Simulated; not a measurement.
**TlCrS2 under changes of volume**

One of the cells (19.802 Å³/atom); the others are scaled copies at fixed shape and fractional positions:

```xyz
4
Lattice="1.7690 1.0213 7.3067 -1.7690 1.0213 7.3067 0.0000 -2.0427 7.3067" Properties=species:S:1:pos:R:3 pbc="T T T"
Tl    0.0000    0.0000   18.2659
Cr    0.0000    0.0000    0.0000
S     0.0000    0.0000    8.5488
S     0.0000    0.0000   13.3712
```

```yaml
Program: an electronic-structure code
Functional: PBE
Potentials_or_basis: built-in PAW
Cutoff: "420 eV (not typed: the program's choice for these potentials)"
k_mesh: 9 × 9 × 9
Occupations: fermi-dirac, width 0.05 eV
Spin: collinear spin, ferromagnetic start
Starting_moments: "[0.0, 3.0, 0.0, 0.0] μB"
```

| volume (Å³/atom) | energy over the lowest point (meV/atom) | pressure (GPa) | moment (μB per cell) | largest force (eV/Å) |
| --- | --- | --- | --- | --- |
| 18.614 | ? | ? | ? | ? |
| 19.010 | 43.84 | 7.8 | 2.94 | 0.573 |
| 19.406 | 26.80 | 5.9 | 2.96 | 0.450 |
| 19.802 | 14.25 | 4.2 | 2.98 | 0.334 |
| 20.198 | 5.82 | 2.6 | 2.99 | 0.224 |
| 20.594 | 1.18 | 1.1 | 2.99 | 0.119 |
| 20.990 | 0.00 | -0.2 | 3.00 | 0.072 |

Problem. What does the run at 18.614 Å³/atom give?

Solution. Energy over the lowest point 65.82 meV/atom; pressure 9.9 GPa; moment 2.91 μB per cell; largest force 0.707 eV/Å.

Worked out: A Birch-Murnaghan fit of order 3 (a polynomial in V^(-2/3)) to the other rows has its minimum at 20.93 Å³/atom with B0 = V·E''(V) = 69 GPa and B' = 3.5 at fixed shape and positions, which overstates the stiffness. It gives 65.79 meV/atom at 18.614 Å³/atom, against the run's 65.82, and -dE/dV = 9.9 GPa, against 9.9. A parabola through the other rows of the moment, of slope 0.0699 μB per Å³/atom there, extrapolates to 2.91 μB, against the run's 2.91.

Energies are extrapolated to zero smearing.

Caveats: a cell with one magnetic atom can't hold antiferromagnetic order, which such compounds often take.

Run times: 7 timed runs behind this (PBE single point; inputs of 4 atoms) took 25 to 36 s of wall time each (median 26 s), on 2 threads of Arm Neoverse V1. Launch command: `dft run input.yaml --threads 2 --pin off --max-ram 5120MiB --backend cpu --events-out ev --progress --plain --runs-dir out`. The hosts were shared, and the program was a development build.
